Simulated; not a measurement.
# MnO (Fm-3m): scan of the energy under strain in Python

What does a strain cost in MnO (Fm-3m)? Wanted for MnO (Fm-3m): a scan of the energy under strain.

Computed with an electronic-structure code through its Python package. Level of theory: DFT PBE, plane waves, PAW.

**What is known from experiment.**

At room temperature MnO is a largely ionic rock-salt crystal ($Fm\bar{3}m$), in which high-spin $\mathrm{Mn^{2+}}$ and $\mathrm{O^{2-}}$ each have six neighbours of the other kind. Its cubic edge is compiled as $4.4448$ Å at 299 K [2] and $0.4445$ nm [1], and the Mn–O distance as $2.22$ Å [10]. Thermal expansion makes this edge roughly 0.3 % longer than near zero temperature, and zero-point motion adds an expansion of comparable size over a static lattice. The oxide can be deficient in manganese, so the compiled values are not fine tests.

The strength of the ionic bonding shows in a compiled lattice energy of $-39.5$ eV relative to free ions [6]. The formation enthalpy from the elements at 298 K is compiled as $-384.928$ kJ/mol [4] and $-92.07$ kcal/mol [5], which agree to about 0.3 kJ/mol. Compiled elastic constants are, in units of $10^{11}$ dyn/cm², $C_{11}=22.4$, $C_{12}=11.4$ and $C_{44}=7.8$ [3], against $22.3$, $12$ and $7.9$ [6]; $C_{12}$ differs most.

The half-filled $3d$ shell gives a compiled effective paramagnetic moment of $5.95\,\mu_B$ [12], which is not the ordered moment. Antiferromagnetic order sets in at a compiled 117 K [8] or 120 K [9]. According to earlier work quoted in [7], the moments form ferromagnetic sheets parallel to (111), coupled antiferromagnetically, and lie in these sheets along $\langle 11\bar{2}\rangle$. As also reported there from earlier work, this spin structure is incompatible with a purely rhombohedral distortion [7].

The polar lattice modes follow this order. Far-infrared reflectivity from a (100) single-crystal platelet gives three transverse modes at 5 K, the lowest near 264 and the highest near 292 cm⁻¹ [7]. A calculation with disordered moments, or with none, would miss this splitting. In the paramagnetic phase at room temperature the longitudinal mode lies at 556 cm⁻¹; the fits left out a range below it where anharmonic effects are strong [7]. A compiled longitudinal frequency of $14.51$ THz [3] is some 13 % lower, unusual beside infrared results, and doubtful.

The static dielectric constant calculated from the fitted modes is $20.75$ at room temperature and $20.6$ at 5 K, the latter summed over all three modes [7]. The electronic part, $\varepsilon_\infty=4.85$, is an average over 5 to 305 K of fits that scatter between 4.7 and 5.0 without a systematic trend [7]. The square of the compiled refractive index, $2.19$ [13], falls within that scatter.

Commercial MnO has an optical gap of $4.13$ eV by UV-vis spectroscopy [14], somewhat above the roughly 3.6 to 3.8 eV usual for the absorption onset. Electron–hole attraction and lattice vibrations both place an optical gap below the static quasiparticle gap.

For a reference MnO sample, the Mn K edge lies at $6545.7\pm0.5$ eV, read at half the step height of the background function because a broad peak alters the slope at the edge [11].

Sources

[1] a printed reference work, on crystal structures of compound semiconductors and lattice constants
[2] a printed reference work, on lattice parameters of rock-salt type crystals
[3] a printed reference work, on interatomic potentials for metal oxide simulations
[4] a printed reference work, on estimating formation enthalpies of binary complex oxides
[5] a printed reference work, on standard thermochemical properties of inorganic compounds
[6] a printed reference work, on interatomic potentials for ionic metal oxides
[7] "Magnetic-order induced phonon splitting in MnO from far-infrared spectroscopy" (2007, arXiv:0707.0820)
[8] a printed reference work, on antiferromagnetic ordering temperatures of transition metal salts
[9] a printed reference work, on magnetic properties of ferrites and antiferromagnets
[10] a printed reference work, on structure and formation heats of inorganic solids
[11] "Structural and paramagnetic properties of dilute Ga1-xMnxN" (2009, arXiv:0912.4216)
[12] a printed reference work, on antiferromagnetic crystals, Néel temperatures and magnetic moments
[13] a printed reference work, on refractive indices of inorganic crystals for identification
[14] "Efficient Water Splitting Cascade Photoanodes with Ligand‐Engineered MnO Cocatalysts" (2018, doi:10.1002/advs.201800727)

The runs below aren't set against these values.

### 1 Starting point

It takes space group Fm-3m (No. 225, cubic). Conventional cell: a = 4.446 Å, b = 4.446 Å, c = 4.446 Å, α = 90.00°, β = 90.00°, γ = 90.00°. Mn (site symmetry m-3m) has 6 O at 2.22 Å as nearest neighbours. Around O (site symmetry m-3m) lie 6 Mn at 2.22 Å.

No structure file is read: the coordinates are typed or built in the script.

### 2 Script

strain.py reads:

```python
import warnings

import dft as az
import numpy as np
from tabulate import tabulate

vectors0 = np.array([
    [0.0, 2.223, 2.223],
    [2.223, 0.0, 2.223],
    [2.223, 2.223, 0.0],
])
sites = [
    ("Mn", (0.0, 0.0, 0.0), 4),
    ("O", (0.5, 0.5, 0.5), 0.0),
]


def on_lattice(cell):
    crystal = az.Crystal(lattice=az.Lattice.of(cell))
    for symbol, position, moment in sites:
        crystal = crystal.atom(symbol, position, moment=moment or None)
    return crystal

warnings.simplefilter("ignore", az.DeckWarning)

values = np.linspace(-0.02, 0.02, 5)
energies = []
for d in values:
    strain = np.diag([0, 0, d])
    cell = vectors0 @ (np.eye(3) + strain)
    job = (
        on_lattice(cell).calculation()
        .functional(az.Functional.PBE)
        .basis(320)
        .occupations("methfessel_paxton", width=0.05)
        .spin("collinear")
        .eigensolver("auto", mixed_precision=False)
        .scf(extra_bands=12)
        .kpoints(13, 13, 13)
        .stress()
    )
    r = job.run().report
    energies.append(r["free_energy_ev"] / len(sites))
    s = r["stress_gpa"]
    print(f"d = {d:+.4f}  stress xx yy zz xy (GPa, compression positive): {s[0][0]:8.3f} {s[1][1]:8.3f} {s[2][2]:8.3f} {s[0][1]:8.3f}")
energies = np.array(energies)

print(tabulate(zip(values, 1000 * (energies - energies.min())), headers=["strain", "dE (meV/atom)"], floatfmt=".3f"))
curvature = 2 * np.polyfit(values, energies, 3)[1]
volume = abs(np.linalg.det(vectors0)) / len(sites)
print(f"d2E/dd2 over the volume: {curvature / volume * 160.21766:.1f} GPa")
```

### 3 The input behind the calls

The engine receives this input (first run):

```yaml
crystal:
  lattice:
    - [0.0, 2.223, 2.17854]
    - [2.223, 0.0, 2.17854]
    - [2.223, 2.223, 0.0]
  atoms:
    - { symbol: Mn, position: [0.0, 0.0, 0.0], spin: 4.0 }
    - { symbol: O, position: [0.5, 0.5, 0.5] }
basis:
  ecutwfc: 320.0
kpoints:
  mp_grid:
    grid: [13, 13, 13]
hamiltonian:
  xc: pbe
magnetization:
  spin_polarized: true
scf:
  n_extra_bands: 12
  occupations:
    method: methfessel_paxton
    width: 0.05
  eigensolver:
    kind: auto
    mixed_precision: false
output:
  stress: true
```

### 4 Launch

Command:

```sh
python strain.py
```

The log of the run:

```text
d = -0.0200  stress xx yy zz xy (GPa, compression positive):    2.590    2.590    2.072    0.000
d = -0.0100  stress xx yy zz xy (GPa, compression positive):    1.172    1.172    0.199    0.000
d = +0.0000  stress xx yy zz xy (GPa, compression positive):   -0.500   -0.500   -0.500   -0.000
d = +0.0100  stress xx yy zz xy (GPa, compression positive):   -1.114   -1.114   -0.176    0.000
d = +0.0200  stress xx yy zz xy (GPa, compression positive):   -1.983   -1.983   -1.460    0.000
  strain    dE (meV/atom)
--------  ---------------
  -0.020            1.181
  -0.010            0.000
   0.000            0.405
   0.010            0.545
   0.020            0.989
d2E/dd2 over the volume: 62.2 GPa
```

Run time: 52 s. Hardware: 1 thread of Arm Neoverse V1, shared host; peak memory 0.46 GiB.

### 5 Inputs of later runs

The engine's inputs for some of the other runs:

Run 2, against run 1:

```diff
@@ -3,2 +3,2 @@
-    - [0.0, 2.223, 2.17854]
-    - [2.223, 0.0, 2.17854]
+    - [0.0, 2.223, 2.20077]
+    - [2.223, 0.0, 2.20077]
```

Run 3, against run 1:

```diff
@@ -3,2 +3,2 @@
-    - [0.0, 2.223, 2.17854]
-    - [2.223, 0.0, 2.17854]
+    - [0.0, 2.223, 2.223]
+    - [2.223, 0.0, 2.223]
```

Run 4, against run 1:

```diff
@@ -3,2 +3,2 @@
-    - [0.0, 2.223, 2.17854]
-    - [2.223, 0.0, 2.17854]
+    - [0.0, 2.223, 2.24523]
+    - [2.223, 0.0, 2.24523]
```

Lines on the test bed's own set-up are left out of the output.

### 6 The runs side by side

From the records of these 5 runs:

| run | strain | energy from run 2 (meV/atom) | pressure (GPa) | moment (μB/cell) | SCF cycles | CPU time (s) |
| --- | --- | --- | --- | --- | --- | --- |
| 1 | -0.020 | 1.18 | 2.42 | 4.72 | 13 | 11 |
| 2 | -0.010 | 0.00 | 0.85 | 4.73 | 13 | 11 |
| 3 | 0.000 | 0.41 | -0.50 | 4.74 | 14 | 4.8 |
| 4 | 0.010 | 0.55 | -0.80 | 4.80 | 16 | 12 |
| 5 | 0.020 | 0.99 | -1.81 | 4.82 | 13 | 11 |

Energies are free energies F = E - TS of the smeared occupations. 

### 7 Summary of results

```
            quantity          value
       runs compared              5
     range of energy  1.18 meV/atom
lowest point, strain         -0.010
```

In words: Runs 1, 2, 3, 4, 5: each has a cutoff under the recommended one, so what rests on them isn't a property of the system. The curve has its lowest point inside the range, at -0.010. The ends stand 1.18 and 0.989 meV/atom above it. What to keep in mind:
- The cutoff lies under the one recommended for these potentials.
- Other magnetic orders than the one started from may lie lower.
- Under the recommended cutoff a pressure can be off by several GPa, even in sign.
- The curvature belongs to this strain pattern and to the cell's stress; it equals a single elastic constant only for simple patterns.
- In a metal a curvature from energy changes of a few meV or less hangs on mesh and smearing, in size and even in sign.
- With one magnetic atom the cell can hold only ferromagnetic order.
- Without a Hubbard U or exact exchange, semilocal functionals often make such 3d compounds metallic or too weakly gapped.
- The ions keep their fractional positions (clamped ions).
